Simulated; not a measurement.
Crystal: ZnAg.

```
CELL_PARAMETERS angstrom
3.15600 0.00000 0.00000
0.00000 3.15600 0.00000
0.00000 0.00000 3.15600
ATOMIC_POSITIONS crystal
Ag 0.00000 0.00000 0.00000
Zn 0.50000 0.50000 0.50000
```

```yaml
Program: an electronic-structure code
Task: single point
Functional: PBEsol
Potentials_or_basis: all-electron LAPW, scalar-relativistic
Cutoff: 261 eV (chosen from the basis error)
Basis_error_allowed: 0.001 eV/atom
k_mesh: 8 × 8 × 8
Occupations: fermi-dirac, width 0.05 eV
Spin: no spin polarisation
```

On this cell: pressure -3.6 GPa; largest force zero by symmetry; band gap on the k mesh none (metal or under the smearing width).

The same run follows on a disturbed copy (atoms moved at random, drawn with an rms of 0.05 Å):

```
Ag Zn
1.0
     3.15600    0.00000    0.00000
     0.00000    3.15600    0.00000
     0.00000    0.00000    3.15600
Ag Zn
1 1
Direct
  0.99086 0.00157 0.01541
  0.51026 0.50620 0.49614
```

**Question.** What changes?

**Answer.** The energy (extrapolated to zero smearing) moves by +6.3 meV/atom; pressure -3.3 GPa; largest force 0.291 eV/Å; band gap on the k mesh none (metal or under the smearing width).

Forces on the atoms (eV/Å):
```
Ag   0.203  0.049 -0.202
Zn  -0.203 -0.049  0.202
```

Stress tensor (GPa, compression positive):
```
-3.35  0.07 -0.28
 0.07 -3.23 -0.07
-0.28 -0.07 -3.34
```

The runs don't all hold the same shells in valence.

Run times: of two timed runs behind this (PBEsol single point; inputs of 2 atoms), the shorter took 9.4 s of wall time and the longer 87 s, on one thread of AMD EPYC 7R13 (Zen 3). Launch command: `dft run input.yaml --threads 1 --pin off --max-ram 3072MiB --backend cpu --events-out ev --progress --plain --runs-dir out`. The hosts were shared, and the program was a development build.
